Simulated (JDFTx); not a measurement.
# BaO under changes of volume

One of the cells (20.797 Å³/atom); the others are scaled copies at fixed shape and fractional positions:

```
Ba O
1.0
     0.00000    2.75000    2.75000
     2.75000    0.00000    2.75000
     2.75000    2.75000    0.00000
Ba O
1 1
Direct
  0.00000 0.00000 0.00000
  0.50000 0.50000 0.50000
```

```yaml
Program: JDFTx 1.7.0 (patched build)
Functional: PBE
Potentials_or_basis: PseudoDojo-SR-PBE-0.5-standard with smoothed tails
Cutoff: 1143 eV
Density_cutoff: 9143 eV
k_mesh: 8 × 8 × 8
Occupations: fermi-dirac, width 0.05 eV
Spin: no spin polarisation
```

```tsv
volume (Å³/atom)	energy over the lowest point (meV/atom)	pressure (GPa)	gap on the mesh (eV)
19.549	?	?	?
19.965	30.52	6.5	1.83
20.381	16.25	4.5	1.91
20.797	6.72	2.8	1.98
21.213	1.45	1.3	2.05
21.629	0.00	-0.1	2.11
```

Task: What does the run at 19.549 Å³/atom give?

Result: Energy over the lowest point 50.08 meV/atom; pressure 8.6 GPa; gap on the mesh 1.74 eV.

Worked out: A Birch-Murnaghan fit of order 3 (a polynomial in V^(-2/3)) to the other rows has its minimum at 21.59 Å³/atom with B0 = V·E''(V) = 69 GPa and B' = 4.6. It gives 50.08 meV/atom at 19.549 Å³/atom, against the run's 50.08, and -dE/dV = 8.6 GPa, against 8.6. A straight line through the other rows of the gap, of slope 3.5 eV per unit of ln V (its deformation potential), extrapolates to 1.76 eV, against the run's 1.74.

Energies are extrapolated to zero smearing.

Caveats: spin-orbit coupling is left out, which moves the levels of the heavy elements.

A mesh can miss the band edges.

Timing: 6 timed runs behind this (PBE equation of state; inputs of 2 atoms) needed 4.4 to 4.7 min of wall time each (median 4.5 min), on one thread of Arm Neoverse V1. Launch command: `jdftx -c 1 -i BaO.in -o BaO.out`. The hosts were shared with other jobs.
